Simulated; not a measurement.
Runs of the program on Cl. Symmetry: Cmce, No. 64, orthorhombic system. The conventional cell has a = 6.290 Å, b = 4.500 Å, c = 8.210 Å, α = 90.00°, β = 90.00°, γ = 90.00°. Cl (site symmetry m) is surrounded by 1 Cl at 2.02 Å.

```csv
task,level,cell,k mesh,cutoff (eV),smearing,points for each segment of the path,mesh quality,gap on the mesh (eV),pressure (GPa),relaxed volume (Å³/atom)
relaxation of cell and atoms,BLYP,relaxed,7 × 7 × 4,420,fermi-dirac 0.05 eV,-,not flagged,2.24,0.0,(a)
phonons,PBE,as given,5 × 5 × 3,420,fixed,-,not flagged,2.50,-,-
band structure,r2SCANh,as given,4 × 4 × 2,500,fermi-dirac 0.05 eV,4,coarse,3.74,-,-
relaxation of cell and atoms,PBEsol+D3(BJ)+ATM,relaxed,7 × 7 × 4,420,fermi-dirac 0.05 eV,-,not flagged,2.00,0.0,(b)
relaxation of cell and atoms,BLYP+D3(BJ),relaxed,7 × 7 × 4,420,fermi-dirac 0.05 eV,-,not flagged,(c),0.0,25.97
```

Alike in all rows: potentials or basis built-in PAW; no spin polarisation.

Problem. Estimate the missing entries.

Solution. (a) 55.22; (b) 24.08; (c) 2.06.

Caveats: some runs use coarse meshes; the PAW data sets come from PBE, with cores solved anew for the run's functional, which leaves a small shift of forces and pressure (some runs); the plane-wave basis is chosen anew once the cell has moved, so the energies of steps on either side of that aren't comparable (some runs); the potentials were made for another functional, which shifts forces and pressure (some runs); the volume moved by over 15 % (some runs); odd divisions of the mesh miss points on the zone boundary, where band edges often lie, so the gap on the mesh can be too wide (some runs); the volume moved by +90 % from the deposited cell, more than functionals usually miss (some runs); some modes are imaginary (some runs).

A k mesh can miss the band edges.

Not every run made on this cell is shown here.

Cost: 5 timed runs behind this needed 27 s to 9.2 min of wall time each (median 74 s), on 2 threads of various Arm Neoverse and Intel Xeon processors. For example: BLYP+D3(BJ) cell relaxation (4 atoms), 27 s; BLYP cell relaxation (4 atoms), 74 s; PBE phonon run, 1.8 min; r2SCANh band structure (4 atoms), 9.2 min. Launch command: `dft run input.yaml --threads 2 --pin off --max-ram 5632MiB --backend cpu --events-out ev --progress --plain --runs-dir out`. Each time covers all that its run computed. The hosts were shared, so the times are rough. The program was a development build.
